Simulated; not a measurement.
Cd on a Sn site in SnS$_{2}$

Computed with DFT PBE, scalar-relativistic, plane waves, PAW. Settings: 420 eV cutoff, 2×2×2 k-mesh, shifted by half a step, Gaussian smearing of 0.01 eV, collinear spin in charge -1 alone.

Host crystal, relaxed:

```
Sn S
1.0
     3.70312    0.00000    0.00000
    -1.85156    3.20700    0.00000
     0.00000    0.00000    6.82768
Sn S
1 2
Direct
  0.00000 0.00000 0.00000
  0.33333 0.66667 0.21645
  0.66667 0.33333 0.78355
```

Supercell of 48 atoms, rows in host cell vectors: -3 -1 -1; 1 3 1; 3 1 -1. Atoms relax at the host's cell, keeping the symmetry that the supercell leaves at the site. The cell is small, so energies carry finite-size errors of tenths of an eV. The host's Kohn–Sham gap is 1.53 eV. Atoms are taken from and returned to the elements' standard states. Charged cells are corrected for image charges with the computed static dielectric tensor (mean 12.3) and aligned with the host's potential at far atoms (alignment terms reach 0.03 eV; the program doubts the alignment in some charges, where it is up to 0.03 eV). No band-filling term is added, and the Fermi level counts from the host's valence band top.

Defect: Cd on a Sn site at (0.000, 0.000, 0.000) of the host cell.

Question: What is the formation energy of the neutral defect?

Answer: 2.21 eV.

Question: Does the neutral defect carry a moment, and how do its surroundings relax?

Answer: The neutral run had no spin polarisation, so a moment wasn't tested. The nearest neighbours before are 6 S at 2.60 Å; after relaxation the atoms near the site are 2 S at 2.66 Å, 4 S at 2.67 Å; the largest move is 0.08 Å.

Question: Charges 0, -1, -2 were computed. Which is stable where in the gap?

Answer: Among the charges computed the stable one is 0 at the valence band top, changing to -1 at 0.45 eV, changing to -2 at 1.06 eV. In charge 0, -1 the cell has partly filled bands: a level of the defect may be part filled, the carrier may sit in the host's bands, or levels may cross between the k points, so transitions that involve it are doubtful. Levels between neighbouring charges: (0/-1) 0.45 eV, (-1/-2) 1.06 eV.

Run times: 7 of the runs behind this (inputs of 2 to 48 atoms) took 6.6 s to 4.9 min of wall time each (median 53 s), on 1 to 10 threads of various Arm Neoverse and Intel Xeon processors (where recorded). Of these: PBE single point, 53 s on 4 threads; PBE relaxation (3 runs), 3.3 to 4.9 min each on 4 threads. Launch command of the longest: `dft run input.yaml --threads 4 --pin off --max-ram 10240MiB --backend cpu --events-out ev --progress --plain --runs-dir out`. Each time covers all that its run computed. Some machines were shared with other jobs. The program was a development build.
